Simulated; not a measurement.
# MgH4Cl2O2, relaxed

The start is MgH4Cl2O2, a database structure at a slightly changed volume. Where does it settle when we relax the atoms in a fixed cell, and what is it like there?

Program: an electronic-structure code. Level of theory: DFT, PBE, no spin polarisation, plane waves, PAW. These are calculated values, not measurements.

### 1 The cell

Symmetry: C2/m, No. 12, monoclinic system. The conventional cell has a = 7.473 Å, b = 8.626 Å, c = 3.673 Å, α = 90.00°, β = 98.58°, γ = 90.00°. Mg (site symmetry 2/m) is surrounded by 2 O at 2.02 Å and 4 Cl at 2.50 to 2.57 Å. Cl (site symmetry m) is surrounded by 2 H at 2.46 Å and 2 Mg at 2.50 to 2.57 Å. O (site symmetry 2) is surrounded by 2 H at 0.99 Å. H (site symmetry 1) is surrounded by 1 O at 0.99 Å.

Coordinates:

```cif
data_structure
_symmetry_space_group_name_H-M 'P 1'
_symmetry_Int_Tables_number 1
_cell_length_a 5.7065
_cell_length_b 5.7065
_cell_length_c 3.6729
_cell_angle_alpha 84.394
_cell_angle_beta 84.394
_cell_angle_gamma 98.191
_cell_volume 117.06
loop_
_atom_site_label
_atom_site_type_symbol
_atom_site_fract_x
_atom_site_fract_y
_atom_site_fract_z
_atom_site_occupancy
Mg1 Mg 0.00000 0.00000 0.00000 1
Cl1 Cl 0.23723 0.23723 0.44120 1
Cl2 Cl 0.76277 0.76277 0.55880 1
O1 O 0.23420 0.76580 0.00000 1
O2 O 0.76580 0.23420 0.00000 1
H1 H 0.40955 0.80195 0.97700 1
H2 H 0.19805 0.59045 0.02300 1
H3 H 0.59045 0.19805 0.02300 1
H4 H 0.80195 0.40955 0.97700 1
```

It starts from an earlier solution of the starting cell (checkpoint.read).

### 2 Relaxing

The input, input.yaml:

```yaml
crystal:
  lattice:
    - [3.736625, 4.312973, 0.0]
    - [3.736625, -4.312973, 0.0]
    - [0.547965, 0.0, -3.631829]
  atoms:
    - { symbol: Mg, position: [0.0, 0.0, 0.0] }
    - { symbol: Cl, position: [0.23723, 0.23723, 0.4412] }
    - { symbol: Cl, position: [0.76277, 0.76277, 0.5588] }
    - { symbol: O, position: [0.2342, 0.7658, 0.0] }
    - { symbol: O, position: [0.7658, 0.2342, 0.0] }
    - { symbol: H, position: [0.40955, 0.80195, 0.977] }
    - { symbol: H, position: [0.19805, 0.59045, 0.023] }
    - { symbol: H, position: [0.59045, 0.19805, 0.023] }
    - { symbol: H, position: [0.80195, 0.40955, 0.977] }
  symmetry: { tolerance: 0.0003 }
kpoints:
  mp_grid: { grid: [4, 4, 6], shift: [0, 0, 0] }
magnetization:
  spin_polarized: false
scf:
  occupations: { method: fermi_dirac }
  lower_state_search: "off"
hamiltonian:
  pseudopotentials: { kind: paw }
  xc: pbe
basis:
  ecutwfc: 420
  fft_grid_basis: typed
relax:
  max_steps: 60
output:
  forces: true
  stress: true
  eigenvalues: true
  bader: true
  populations: true
  elf: true
  write_potential: true
  volumetric_format: npy
  dos:
    e_range: [-12, 8]
    de: 0.05
    projected: { site_lists: { Cl: [Cl], H: [H], Mg: [Mg], O: [O] } }
checkpoint:
  read: saved_state
```

Command:

```bash
$ dft run input.yaml --threads 2 --pin off --max-ram 2560MiB --backend cpu --events-out ev --progress --plain --runs-dir out
```

Output, cut to the lines that bear on the results:

```text
Warning: output.stress: scf.convergence.dr2_threshold = 1e-7 eV (the SCF's general default) is looser than the 9e-10 eV advised for a printed stress (1e-10 eV for each atom of the cell: 9). What an SCF threshold leaves in a stress goes as its square root, and in the free energy as the [...]
Warning: checkpoint.read: basis.xc_grid differs: saved 1, current 2 (points along each axis for each point of the dense box; where the key is left out runs that use forces, runs that use the stress, dielectric runs by a finite field, finite-displacement phonons, runs of [...]
Warning: RAYON_NUM_THREADS=2 ignored (pool sized by the plan → 2); use --threads N
[...]
Pseudopotentials: kind: paw
Pseudopotential: Mg, paw, valence charge 10, recommended cutoff 420 eV (normal), Mg.paw
Pseudopotential: Cl, paw, valence charge 7, recommended cutoff 420 eV (normal), Cl.paw
Pseudopotential: O, paw, valence charge 6, recommended cutoff 420 eV (normal), O.paw
Pseudopotential: H, paw, valence charge 1, recommended cutoff 420 eV (normal), H.paw
Functional definition: PBE
[...]
Crystal: 9 atoms, lattice volume = 117.061 Å³
Basis set: ecut = 420 eV, 2283 PW (Γ), exchange–correlation on 80×80×50 points (8 copies of the dense FFT grid, shifted against one another)
Bands: 29, of which v1, the nominal top of the filled ones, is band 20 counted from 1 (19 counted from 0)
Symmetry: 4 space group operations
Space group: C2/m (ITA 12), of the structure as read, at distance tolerance 1.5e-3 Å
k-points: 34 of 96
[...]
SCF iter   1: F=—  HF=-5287.861465 eV  |F-HF|=—  |Δ(HF+E_count)|=         —  Δρ=4.47e-4  dr2=2.63e-4  ethr=3.13e-7  ⟨swp⟩=3.1  Hψ=7445  notcnv=0
[...]
relax step   1: F+E_penalty+E_count = -5287.86230866 eV  Δ(F+E_penalty+E_count) = +0.000e0 eV  max|allowed force component| = 6.978e-1 eV/Å  Δτ_max = 0.0000 Å  (5 SCF iters, accepted)
[...]
relax step   2: F+E_penalty+E_count = -5288.05105962 eV  Δ(F+E_penalty+E_count) = -1.888e-1 eV  max|allowed force component| = 8.920e-1 eV/Å  Δτ_max = 0.1955 Å  (6 SCF iters, dr2 threshold 3.04e-5 eV, accepted)
[...]
relax step   3: F+E_penalty+E_count = -5288.20660112 eV  Δ(F+E_penalty+E_count) = -1.555e-1 eV  max|allowed force component| = 1.403e0 eV/Å  Δτ_max = 0.1939 Å  (6 SCF iters, dr2 threshold 4.97e-5 eV, accepted)
[...]
SCF iter   3: F=—  HF=-5288.270132 eV  |F-HF|=—  |Δ(HF+E_count)|=   1.44e-2  Δρ=3.56e-3  dr2=8.76e-3  ethr=9.49e-5  ⟨swp⟩=2.0  Hψ=1196  notcnv=0  defer=85
```

### 3 More of the same log

The log, continued, cut to the lines that bear on the results:

```text
SCF iter   4: F=—  HF=-5288.272055 eV  |F-HF|=—  |Δ(HF+E_count)|=   1.92e-3  Δρ=5.99e-4  dr2=4.66e-4  ethr=2.19e-5  ⟨swp⟩=2.1  Hψ=1405  notcnv=0  defer=90
[...]
relax step   4: F+E_penalty+E_count = -5288.27250002 eV  Δ(F+E_penalty+E_count) = -6.590e-2 eV  max|allowed force component| = 5.620e-1 eV/Å  Δτ_max = 0.1949 Å  (6 SCF iters, dr2 threshold 1.00e-4 eV, accepted)
[...]
relax step   7: F+E_penalty+E_count = -5288.31393720 eV  Δ(F+E_penalty+E_count) = -5.250e-7 eV  max|allowed force component| = 1.254e-2 eV/Å  Δτ_max = 0.0000 Å  (4 SCF iters, accepted)
[...]
relax step   8: F+E_penalty+E_count = -5288.31396004 eV  Δ(F+E_penalty+E_count) = -2.283e-5 eV  max|allowed force component| = 2.140e-3 eV/Å  Δτ_max = 0.0013 Å  (4 SCF iters, accepted)
SCF converged after 4 iterations
Free energy (F): -5288.313960 eV
[...]
E sigma→0 (E₀):  -5288.313960 eV
Fermi energy:    3.156527 eV
[...]
    - { symbol: H, position: [0.22239762288454978, 0.6085589709470629, 0.15595870516079505] }
    - { symbol: H, position: [0.6085589709470629, 0.22239762288454978, 0.155958705160795] }
    - { symbol: H, position: [0.7776023771154502, 0.391441029052937, 0.844041294839205] }
--- Löwdin populations: 9 sites ---
  site symbol       q [e]
     0     Mg      8.4534
     1     Cl      7.6484
     2     Cl      7.6484
     3      O      6.7671
     4      O      6.7671
     5      H      0.6055
     6      H      0.6055
     7      H      0.6055
     8      H      0.6055
  spilling = 0.007340 (of n_electrons = 40.000000)
--- Bader charges: 9 sites ---
  site symbol  charge [e]  shift [e]
     0     Mg      1.7353     0.0025
     1     Cl     -0.8150     0.0003
     2     Cl     -0.8150     0.0003
     3      O     -1.2561     0.0035
     4      O     -1.2561     0.0035
     5      H      0.6017     0.0022
     6      H      0.6018     0.0022
     7      H      0.6017     0.0022
     8      H      0.6017     0.0022
  estimated error of the sums over rays = 3.9e-4 e
```

Run time: 64 s. Hardware: 2 threads of Arm Neoverse V2, shared host; peak memory 0.43 GiB.

Relaxation path:

```
step  energy from step 1 (eV/cell)  largest force component (eV/Å)
   1                        0.0000                          0.6978
   2                       -0.1888                          0.8920
   3                       -0.3443                          1.4025
   4                       -0.4102                          0.5620
   5                       -0.4470                          0.1968
   6                       -0.4516                          0.0119
   7                       -0.4516                          0.0125
   8                       -0.4517                          0.0021
```

Step 1 is the start. Step 7 solves the same geometry again.

The largest move, 0.54 Å, is shared by several atoms, H7 among them.

### 4 Density of states

Counts of states in windows (eV from the Fermi level; tetrahedra), total and projected:

```
from    to  total  Cl p   H s  Mg s   O p
-7.0  -6.5   1.96  0.08  0.10  0.00  1.59
-6.5  -6.0   0.00  0.00  0.00  0.00  0.00
-6.0  -5.5   0.00  0.00  0.00  0.00  0.00
-5.5  -5.0   0.08  0.04  0.00  0.00  0.03
-5.0  -4.5   1.69  1.06  0.02  0.04  0.52
-4.5  -4.0   4.24  2.40  0.04  0.06  1.64
-4.0  -3.5   2.43  1.42  0.02  0.02  0.93
-3.5  -3.0   5.60  4.59  0.03  0.01  0.91
-3.0  -2.5   1.97  1.59  0.01  0.00  0.36
-2.5  -2.0   0.00  0.00  0.00  0.00  0.00
-2.0  -1.5   0.00  0.00  0.00  0.00  0.00
-1.5  -1.0   0.00  0.00  0.00  0.00  0.00
-1.0  -0.5   0.00  0.00  0.00  0.00  0.00
-0.5   0.0   0.00  0.00  0.00  0.00  0.00
 0.0   0.5   0.00  0.00  0.00  0.00  0.00
 0.5   1.0   0.00  0.00  0.00  0.00  0.00
 1.0   1.5   0.00  0.00  0.00  0.00  0.00
 1.5   2.0   0.00  0.00  0.00  0.00  0.00
 2.0   2.5   0.00  0.00  0.00  0.00  0.00
 2.5   3.0   0.02  0.00  0.01  0.01  0.00
 3.0   3.5   0.12  0.01  0.04  0.04  0.00
 3.5   4.0   0.24  0.01  0.09  0.07  0.01
 4.0   4.5   0.56  0.03  0.20  0.14  0.02
 4.5   5.0   1.23  0.06  0.46  0.22  0.05
```

On the mesh the valence top lies at -2.81 eV and the conduction bottom at 2.47 eV on this scale.

### 5 Charges

By element, from the tables in the log (a charge is positive for electrons lost): Löwdin charges also hold the electrons that the projection spills.

```
element  atoms  Bader charge (e)  Bader volume (Å³)  Löwdin charge (e)
     Mg      1             +1.74                5.4              +1.55
     Cl      2             -0.82               32.2              -0.65
      O      2             -1.26               18.8              -0.77
      H      4             +0.60                2.4              +0.40
```

Löwdin charges rest on a small set of atomic orbitals that misses 0.7 % of the electrons, so they need not add up to the cell's charge and can differ from Bader's even in sign.

### 6 Real-space fields

Maps in the plane spanned by b and c at height 0.761 along a (axes of the input's cell), one cell: b runs left to right (17 points from zero), c bottom to top (11 points), 84° apart. Inside the augmentation spheres the fields are the smooth ones.

Valence density. Ten steps from '0' (0.00 e/Å³) to '9' (7.73 e/Å³), finer at the low end (step k begins (100^(k/10) - 1)/99 of the way up):
```
12589875211222211
11356665322345432
11123333223566643
21011111124665663
20000000124660664
20000000013566664
11011100012456543
11223210001233332
12356531000112211
12589852100001111
13699964200111111
```

ELF. Ten even steps from '0' (0.01) to '9' (0.97):
```
05996799502566640
01788899415888873
10266687128988887
40012221058974788
50000000168962688
50000000158987888
20012100037889987
00256530003678874
01578862000134431
04776874100000000
06872587300111100
```

Atoms within 0.2 Å of the plane, in fractions of b and c: Cl at (0.76, 0.57), O at (0.24, 1.00), H at (0.39, 0.84).

Scans along the contacts give these minima of the density:

```
contact  length (Å)  minimum at (fraction)  density (e/Å³)   ELF
  O4–H6       0.982             none clear               –     –
 Cl2–H7       2.269                   0.68           0.147  0.12
```

### 7 What came out

| quantity | value |
| --- | --- |
| moves | 6 |
| energy gained | 50.2 meV/atom |
| largest move | 0.54 Å (H) |
| space group (0.01 Å), before / after | C2/m / C2/m |
| pressure left in the fixed cell | 0.1 GPa |
| gap (mesh) | 5.27 eV, direct |
| Bader charges | Mg +1.74, Cl -0.82, O -1.26, H +0.60 e |

**Reading.** In the fixed cell the largest move of an atom is 0.54 Å; the energy fell by 50.2 meV per atom. The run held to 4 symmetry operations, so a lower structure without them is not ruled out. There is a gap of 5.27 eV, direct at the points sampled; within 0.7 eV of the edges the states project mainly on Cl p (82 %) and O p (17 %) below and H s (35 %), Mg s (32 %) and O s (14 %) above. A semilocal functional usually gives too small a gap. Mg loses most charge (+1.74 e on average) and O gains most (-1.26 e). At the density minimum between Cl and H (2.27 Å) the ELF is 0.12 and the density 0.15 e/Å³, a closed-shell (ionic or weak) contact.

Caveats: the SCF threshold is loose for a stress.
